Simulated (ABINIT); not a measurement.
Runs of ABINIT 10.8.3 (patched build) on Si2W. The structure is tetragonal, space group I4/mmm (No. 139). Conventional cell: a = 3.214 Å, b = 3.214 Å, c = 7.830 Å, α = 90.00°, β = 90.00°, γ = 90.00°. W (site symmetry 4/mmm) is surrounded by 10 Si at 2.62 Å. Si (site symmetry 4mm) is surrounded by 5 Si at 2.59 to 2.63 Å and 5 W at 2.62 Å. 

```csv
task,level,potentials or basis,spin,cell,k mesh,cutoff (eV),fine-grid cutoff,cell freedom (optcell),optimiser (ionmov),cutoff smearing ecutsm (Ha),force stop (Ha/bohr),gap on the mesh (eV),pressure (GPa),largest force (eV/Å)
single point,LDA,PseudoDojo NC SR LDA v0.4.1 standard,off,cell relaxed,9 × 9 × 9,952,-,-,-,-,-,none,0.0,-
positron lifetime,PBE,JTH PAW PBE v2.0,off,as given,8 × 8 × 8,435,870.764 eV,-,-,-,-,none,(b),(d)
single point,PBEsol,PseudoDojo NC SR PBEsol v0.4.1 standard,off,as given,9 × 9 × 9,844,-,-,-,-,-,none,-2.0,0.01
single point,BLYP,PseudoDojo NC SR PBE v0.4 stringent,off,cell squeezed,9 × 9 × 9,1007,-,-,-,-,-,none,37.6,0.22
single point,PBE,"unnamed-code PAW PBE default generated set, frozen core","SOC, no magnetisation",as given,9 × 9 × 9,327,653.073 eV,-,-,-,-,none,2.7,0.05
relaxation of cell and atoms,LDA,PseudoDojo NC SR LDA v0.4.1 standard,off,relaxed,9 × 9 × 9,952,-,2,2,0.5,2e-05,none,0.0,-
single point,PBE,PseudoDojo NC SR PBE v0.4.1 standard,off,as given,9 × 9 × 9,816,-,-,-,-,-,none,3.2,0.04
single point,LDA,PseudoDojo NC SR LDA v0.4.1 standard,off,as given,9 × 9 × 9,816,-,-,-,-,-,none,(c),(a)
```

Alike in all rows: smearing fermi-dirac 0.05 eV.

Task: Estimate the missing entries.

Result: (a) 0.09; (b) 3.0; (c) -6.4; (d) 0.03.

Caveats: the PAW basis is incomplete for the positron (some runs); the cutoff is short for stress, so the pressure is rough (some runs); the potentials were made for another functional, which shifts forces and pressure (some runs); the atomic spheres overlap (some runs).

A k mesh can miss the band edges, and rows without SOC leave out spin-orbit coupling on W.

A gap of «none» marks a metal or a gap under the smearing width.

Cost: 8 timed runs behind this (inputs of 3 atoms) took 19 s to 11 min of wall time each (median 2.1 min), on 1 to 4 threads or MPI ranks of various AMD EPYC and Arm Neoverse processors. For example: PBEsol single point, 19 s on 4 MPI ranks; LDA single point (2 runs), 68 s to 2.1 min each on one thread; PBE single point, 2.1 min on one thread; PBE single point with spin-orbit coupling, 3 min on one thread; BLYP single point, 3.7 min on one thread; LDA cell relaxation, 11 min on one thread. Launch command of the longest: `abinit run.abi > log 2>&1`. Each time covers all that its run computed. The hosts were shared, so the times are rough.
